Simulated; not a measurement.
# ZrSiO4 (Zircon) under changes of volume

One of the cells (10.880 Å³/atom); the others are scaled copies at fixed shape and fractional positions:

```
Zr Si O
1.0
    -3.30350    3.30350    2.99100
     3.30350   -3.30350    2.99100
     3.30350    3.30350   -2.99100
Zr Si O
2 2 8
Direct
  0.00000 0.00000 0.00000
  0.75000 0.25000 0.50000
  0.50000 0.50000 0.00000
  0.25000 0.75000 0.50000
  0.67970 0.49580 0.81610
  0.24580 0.92970 0.31610
  0.67970 0.86360 0.18390
  0.61360 0.92970 0.68390
  0.07030 0.38640 0.31610
  0.50420 0.32030 0.18390
  0.07030 0.75420 0.68390
  0.13640 0.32030 0.81610
```

```yaml
Program: an electronic-structure code
Functional: PBE
Potentials_or_basis: built-in PAW
Cutoff: "420 eV (not typed: the program's choice for these potentials)"
k_mesh: 6 × 6 × 6
Occupations: fermi-dirac, width 0.05 eV
Spin: no spin polarisation
```

| volume (Å³/atom) | energy over the lowest point (meV/atom) | pressure (GPa) | gap on the mesh (eV) | largest force (eV/Å) |
| --- | --- | --- | --- | --- |
| 10.228 | ? | ? | ? | ? |
| 10.445 | 38.60 | 17.9 | 4.95 | 0.723 |
| 10.663 | 18.36 | 12.0 | 4.84 | 0.518 |
| 10.880 | 5.72 | 6.7 | 4.74 | 0.327 |
| 11.098 | 0.00 | 1.9 | 4.64 | 0.150 |
| 11.316 | 0.44 | -2.5 | 4.54 | 0.047 |
| 11.533 | 6.51 | -6.4 | 4.44 | 0.187 |

Q: What does the run at 10.228 Å³/atom give?

A: Energy over the lowest point 67.25 meV/atom; pressure 24.4 GPa; gap on the mesh 5.06 eV; largest force 0.943 eV/Å.

Worked out: A Birch-Murnaghan fit of order 3 (a polynomial in V^(-2/3)) to the other rows has its minimum at 11.19 Å³/atom with B0 = V·E''(V) = 225 GPa and B' = 4.2 at fixed shape and positions, which overstates the stiffness. It gives 67.17 meV/atom at 10.228 Å³/atom, against the run's 67.25, and -dE/dV = 24.4 GPa, against 24.4. A straight line through the other rows of the gap, of slope -5.12 eV per unit of ln V, extrapolates to 5.06 eV, against the run's 5.06.

Energies are extrapolated to zero smearing.

A mesh can miss the band edges. Spin-orbit coupling on Zr is left out.

Run times: 7 timed runs behind this (PBE single point; inputs of 12 atoms) took 3 to 4.7 s of wall time each (median 3.2 s), on 4 threads of Arm Neoverse V1. Launch command: `dft run input.yaml --threads 4 --pin off --max-ram 10240MiB --backend cpu --events-out ev --progress --plain --runs-dir out`. The hosts were shared, and the program was a development build.
